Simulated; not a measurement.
The system is GaAs.

```xyz
2
Lattice="2.6751 0.0000 0.0000 0.0000 5.2695 0.0000 0.0000 0.0000 2.8221" Properties=species:S:1:pos:R:3 pbc="T T T"
As    0.0000    0.0000    0.0017
Ga    0.0000    2.6347    1.8326
```

Measurements of this composition are mostly on another form, of space group No. 216.

* Program: an electronic-structure code
* Task: relaxation of cell and atoms
* Functional: PBEsol
* Potentials or basis: built-in PAW
* Cutoff: 420 eV (not typed: the program's choice for these potentials)
* k mesh: 10 × 5 × 9
* Occupations: fermi-dirac, width 0.05 eV
* Spin: no spin polarisation

At the start: volume 19.89 Å³/atom.

Q: How do energy, volume and symmetry change on relaxing?

A: It ends after 9 steps and the volume is 19.14 Å³/atom (-3.8 %); space group Pmmm (No. 47, to 0.05 Å).

Step by step:
| step | energy change (eV) | largest force (eV/Å) | volume (Å³) |
| --- | --- | --- | --- |
| 1 | 0.0000 | 0.0731 | 39.78 |
| 2 | -0.0279 | 0.0422 | 37.11 |
| 3 | -0.0347 | 0.0509 | 37.78 |
| 4 | -0.0455 | 0.0482 | 38.36 |
| 5 | -0.0519 | 0.0138 | 38.69 |
| 6 | -0.0577 | 0.0070 | 38.40 |
| 7 | -0.0582 | 0.0030 | 38.27 |
| 8 | -0.0583 | 0.0010 | 38.29 |
| 9 | -0.0580 | 0.0010 | 38.29 |

Final structure:
```yaml
crystal:
  lattice:
    - [2.62155, 0.00000, 0.00000]
    - [0.00000, 5.35490, 0.00000]
    - [0.00000, 0.00000, 2.72733]
  atoms:
    - { symbol: As, position: [0.00000, 0.00000, 0.82292] }
    - { symbol: Ga, position: [0.00000, 0.50000, 0.82708] }
```

Caveat: the plane-wave basis is chosen anew once the cell has moved, so the energies of steps on either side of that aren't comparable; the PAW data sets come from PBE, with cores solved anew for the run's functional, which leaves a small shift of forces and pressure.

Time and hardware: the PBEsol cell relaxation behind this (2 atoms in its input) took 22 s of wall time on 2 threads of Intel Xeon Platinum 8488C (Sapphire Rapids), with a peak memory of 0.46 GiB. Command: `dft run input.yaml --threads 2 --pin off --max-ram 5632MiB --backend cpu --events-out ev --progress --plain --runs-dir out`. The host was shared, so the time is rough. The program was a development build.
